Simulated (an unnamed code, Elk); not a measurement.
Files that Elk wrote for TiPd, in atomic units. Computed with DFT, PBE, all-electron APW+lo, Dirac cores, scalar-relativistic bands in Elk 11.2.3 with local patches.

```xyz
2
Lattice="3.1758 0.0000 0.0000 0.0000 3.1758 0.0000 0.0000 0.0000 3.1758" Properties=species:S:1:pos:R:3 pbc="T T T"
Ti    1.5879    1.5879    1.5879
Pd    0.0000    0.0000    0.0000
```

Structure from Materials Project entry mp-11546 (possibly hypothetical), not relaxed further.

The runs use a Γ-centred 10×10×10 k mesh, Fermi–Dirac smearing of 0.0272 eV, R·Kmax = 8 on the mean sphere radius, lmax = 10, no spin polarisation; the unnamed code's LAPW agrees with Elk's plain run of this crystal in finding no gap (where the two part, Elk's levels and gaps are left out).

Spin polarisation is left out, and whether a magnetic state lies lower isn't shown here.

EVALCORE.OUT

```
Species :    1 (Ti), atom :    1
 n =  1, l =  0, k =  1 :   -178.3769112    
 n =  2, l =  0, k =  1 :   -19.21273908    
 n =  2, l =  1, k =  1 :   -15.94783464    
 n =  2, l =  1, k =  2 :   -15.73573567    
Species :    2 (Pd), atom :    1
 n =  1, l =  0, k =  1 :   -887.2748930    
 n =  2, l =  0, k =  1 :   -129.2352543    
 n =  2, l =  1, k =  1 :   -119.8468102    
 n =  2, l =  1, k =  2 :   -113.9887779    
 n =  3, l =  0, k =  1 :   -23.02759518    
 n =  3, l =  1, k =  1 :   -19.32290795    
 n =  3, l =  1, k =  2 :   -18.30168441    
 n =  3, l =  2, k =  2 :   -11.74491880    
 n =  3, l =  2, k =  3 :   -11.54126626
```

LINENGY.OUT

```
Species : 1 (Ti), atom : 1
 APW functions :
  l = 0, energy derivative = 0 :   0.1500000000    
  l = 1, energy derivative = 0 :   0.1500000000    
  l = 2, energy derivative = 0 :   0.1500000000    
  l = 3, energy derivative = 0 :   0.1500000000    
  l = 4, energy derivative = 0 :   0.1500000000    
  l = 5, energy derivative = 0 :   0.1500000000    
  l = 6, energy derivative = 0 :   0.1500000000    
  l = 7, energy derivative = 0 :   0.1500000000    
  l = 8, energy derivative = 0 :   0.1500000000    
  l = 9, energy derivative = 0 :   0.1500000000    
  l = 10, energy derivative = 0 :   0.1500000000    
 local-orbital functions :
  l.o. = 1, l = 0, energy derivative = 0 :   0.1500000000    
  l.o. = 1, l = 0, energy derivative = 1 :   0.1500000000    
  l.o. = 2, l = 1, energy derivative = 0 :   0.1500000000    
  l.o. = 2, l = 1, energy derivative = 1 :   0.1500000000    
  l.o. = 3, l = 2, energy derivative = 0 :   0.1500000000    
  l.o. = 3, l = 2, energy derivative = 1 :   0.1500000000    
  l.o. = 4, l = 0, energy derivative = 0 :   0.1500000000    
  l.o. = 4, l = 0, energy derivative = 0 :   -1.776587118    
  l.o. = 5, l = 1, energy derivative = 0 :   0.1500000000    
  l.o. = 5, l = 1, energy derivative = 0 :  -0.8983709292    
  l.o. = 6, l = 2, energy derivative = 0 :   0.1500000000    
  l.o. = 6, l = 2, energy derivative = 1 :   0.1500000000    
  l.o. = 6, l = 2, energy derivative = 2 :   0.1500000000    
Species : 2 (Pd), atom : 1
 APW functions :
  l = 0, energy derivative = 0 :   0.1500000000    
  l = 1, energy derivative = 0 :   0.1500000000    
  l = 2, energy derivative = 0 :   0.1500000000    
  l = 3, energy derivative = 0 :   0.1500000000    
  l = 4, energy derivative = 0 :   0.1500000000    
  l = 5, energy derivative = 0 :   0.1500000000    
  l = 6, energy derivative = 0 :   0.1500000000    
  l = 7, energy derivative = 0 :   0.1500000000    
  l = 8, energy derivative = 0 :   0.1500000000    
  l = 9, energy derivative = 0 :   0.1500000000    
  l = 10, energy derivative = 0 :   0.1500000000    
 local-orbital functions :
  l.o. = 1, l = 0, energy derivative = 0 :   0.1500000000    
  l.o. = 1, l = 0, energy derivative = 1 :   0.1500000000    
  l.o. = 2, l = 1, energy derivative = 0 :   0.1500000000    
  l.o. = 2, l = 1, energy derivative = 1 :   0.1500000000    
  l.o. = 3, l = 2, energy derivative = 0 :   0.1500000000    
  l.o. = 3, l = 2, energy derivative = 1 :   0.1500000000    
  l.o. = 4, l = 0, energy derivative = 0 :   0.1500000000    
  l.o. = 4, l = 0, energy derivative = 0 :   -2.790214656    
  l.o. = 5, l = 1, energy derivative = 0 :   0.1500000000    
  l.o. = 5, l = 1, energy derivative = 0 :   -1.529679209    
  l.o. = 6, l = 2, energy derivative = 0 :   0.1500000000    
  l.o. = 6, l = 2, energy derivative = 0 :   0.2640712735
```

Question: The reference level, the Fermi level, lies at 0.33682 Ha. How far below it, in eV, is the 1s level of the first atom?

Answer: 4863.0 eV.

Wall-clock with 2 atoms in the input: unnamed code, 29 s on one thread (processor not recorded). Time covers all that its run computed. Some hosts were shared with other jobs. The unnamed code was a development build.
